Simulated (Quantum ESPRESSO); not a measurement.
## TiSeS under changes of volume

One of the cells (21.715 Å³/atom); the others are scaled copies at fixed shape and fractional positions:

```
Se Ti S
1.0
     3.48827    0.00000    0.00000
    -1.74413    3.02093    0.00000
     0.00000    0.00000    6.18189
Se Ti S
1 1 1
Direct
  0.66667 0.33333 0.24321
  0.33333 0.66667 0.98598
  0.00000 0.00000 0.77081
```

The cell comes from a database or a generator and needn't be the stable form of this composition.

| Property | Result |
| --- | --- |
| Program | Quantum ESPRESSO 7.5 |
| Functional | PBE |
| Potentials or basis | SSSP 1.3 efficiency PBE |
| Cutoff | 748 eV |
| Density cutoff | 5987 eV |
| k mesh | 9 × 9 × 5 |
| Occupations | fermi-dirac, width 0.05 eV |
| Spin | no spin polarisation |

| volume (Å³/atom) | energy over the lowest point (meV/atom) | pressure (GPa) | largest force (eV/Å) |
| --- | --- | --- | --- |
| 20.412 | ? | ? | ? |
| 20.846 | 13.50 | 4.4 | 0.727 |
| 21.280 | 4.20 | 2.5 | 0.483 |
| 21.715 | 0.00 | 0.7 | 0.257 |
| 22.149 | 0.41 | -0.9 | 0.165 |
| 22.583 | 4.99 | -2.4 | 0.314 |
| 23.017 | 13.33 | -3.7 | 0.495 |

What does the run at 20.412 Å³/atom give?

Energy over the lowest point 28.44 meV/atom; pressure 6.6 GPa; largest force 0.990 eV/Å.

Worked out: A Birch-Murnaghan fit of order 3 (a polynomial in V^(-2/3)) to the other rows has its minimum at 21.89 Å³/atom with B0 = V·E''(V) = 82 GPa and B' = 4.1 at fixed shape and positions, which overstates the stiffness. It gives 28.44 meV/atom at 20.412 Å³/atom, against the run's 28.44, and -dE/dV = 6.6 GPa, against 6.6.

Energies are extrapolated to zero smearing.

Caveats: this functional lacks dispersion, which binds the layers, so the pressure and a relaxed spacing across them are unreliable.

Run times: 7 timed runs behind this (PBE single point; inputs of 3 atoms) took 67 to 75 s of wall time each (median 70 s), on one thread of Arm Neoverse V1. Launch command: `OMP_NUM_THREADS=1 pw.x -in pw.in > pw.out`. The hosts were shared with other jobs.
